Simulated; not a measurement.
Al$_{3}$Cu under strain

The calculation used an electronic-structure code, DFT PBE, scalar-relativistic, plane waves, PAW. Settings: 420 eV cutoff, 18×18×8 k-mesh, Gaussian smearing of 0.10 eV, no spin polarisation.

Starting point, cell and atoms relaxed:

```
CELL_PARAMETERS angstrom
2.80298 0.00000 0.00000
0.00000 2.80298 0.00000
0.00000 0.00000 7.67580
ATOMIC_POSITIONS crystal
Al 0.00000 0.00000 0.50000
Al 0.50000 0.50000 0.22278
Al 0.50000 0.50000 0.77722
Cu 0.00000 0.00000 0.00000
```

Deformation: uniaxial strain along c, with the lengths of a and b and the atoms relaxed and the angles held, all within the symmetry that the strain leaves. Energies are extrapolated to zero smearing.

```tsv
strain (%)	ΔE (meV/atom)	a (Å)	b (Å)	c (Å)
-3.0	6.7	2.823	2.823	7.446
-2.0	2.9	2.816	2.816	7.522
-1.0	0.7	2.809	2.809	7.599
+0.0	0.0	2.803	2.803	7.676
+1.0	0.8	2.797	2.797	7.753
+2.0	3.4	2.794	2.794	7.829
+3.0	7.7	2.789	2.789	7.906
```

Question: What stiffness (1/V) d²E/dε² at zero strain does a cubic fit over all points give?

Answer: A cubic fit gives (1/V) d²E/dε² = 170 GPa at zero strain (Young's modulus along this axis, angles held).

Question: How does the free axis a answer a small strain?

Answer: Between the innermost points its strain is -0.20 times the applied one.

Wall time of the runs with 4 atoms in the input, where recorded: PBE single point, 6.7 s; PBE cell relaxation (6 runs), 23 to 33 s each. They ran on one thread of Intel Xeon 6975P-C (Granite Rapids). This isn't a like-for-like benchmark. The hosts were shared, and the program was a development build.
